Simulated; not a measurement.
A run of the program is set up as follows.

File input.yaml:

```yaml
crystal:
  lattice:
    - [0.0, 2.8084536552, 2.8084536552]
    - [2.8084536552, 0.0, 2.8084536552]
    - [2.8084536552, 2.8084536552, 0.0]
  atoms:
    - { symbol: Se, position: [0.5, 0.5, 0.5] }
    - { symbol: Ge, position: [0.0, 0.0, 0.0] }
hamiltonian:
  xc: { exchange: slater, correlation: vwn5 }
  pseudopotentials: { kind: paw, xc_functional: lda, accuracy: standard }
kpoints:
  mp_grid: { grid: [8, 8, 8] }
scf:
  occupations: { method: cold, width: 0.15 }
  n_extra_bands: 6
output:
  forces: true
  stress: true
  eigenvalues: true
  dos: { projected: true, de: 0.05, nscf_kmesh: { grid: [12, 12, 12] } }
```

Potentials or basis: JTH PAW LDA.

Command:

```sh
$ dft run input.yaml --threads 1 --pin off --max-ram 2560MiB --backend cpu --events-out ev --progress --plain --runs-dir out
```

Question: Estimate the band gap on the k mesh.

Answer: 0.17 eV, direct.

Question: Predict the pressure.

Answer: -3.4 GPa.

States per cell in windows of 0.5 eV (zero at the valence-band top; states under -8 eV left out):
```tsv
from (eV)	total	Ge 4p	Se 4p	Ge 4s	Se 4s
-8.0	0.30	0.01	0.06	0.19	0.04
-7.5	0.10	0.00	0.02	0.06	0.02
-7.0	0.05	0.00	0.01	0.03	0.01
-6.5	0.07	0.02	0.03	0.02	0.01
-6.0	0.21	0.09	0.11	0.01	0.00
-5.5	0.32	0.13	0.17	0.01	0.00
-5.0	0.43	0.16	0.24	0.01	0.01
-4.5	0.62	0.22	0.37	0.02	0.01
-4.0	0.73	0.24	0.46	0.02	0.01
-3.5	0.73	0.21	0.47	0.03	0.01
-3.0	0.74	0.18	0.51	0.03	0.01
-2.5	0.77	0.14	0.56	0.04	0.01
-2.0	0.40	0.09	0.24	0.06	0.01
-1.5	0.64	0.11	0.39	0.12	0.01
-1.0	0.38	0.07	0.21	0.08	0.01
-0.5	0.02	0.01	0.01	0.00	0.00
0.0	0.02	0.01	0.00	0.00	0.00
0.5	0.41	0.31	0.04	0.01	0.04
1.0	0.76	0.59	0.09	0.01	0.05
1.5	0.58	0.41	0.11	0.01	0.03
2.0	0.51	0.33	0.12	0.01	0.02
2.5	0.51	0.31	0.14	0.01	0.02
3.0	0.73	0.35	0.18	0.01	0.01
3.5	0.67	0.35	0.18	0.01	0.01
4.0	0.76	0.35	0.22	0.01	0.00
4.5	0.57	0.27	0.17	0.01	0.00
5.0	0.65	0.26	0.17	0.00	0.00
5.5	0.56	0.16	0.11	0.00	0.00
6.0	0.48	0.11	0.08	0.00	0.00
6.5	0.41	0.04	0.03	0.00	0.00
7.0	0.34	0.01	0.00	0.00	0.00
7.5	0.32	0.01	0.00	0.00	0.00
```

A k mesh can miss the band edges.

Cost: the run behind this (2 atoms in its input) took 7 s of wall time on one thread of AMD EPYC 7B13 (Zen 3), with a peak memory of 0.5 GiB. The host was shared with other jobs. The program was a development build.
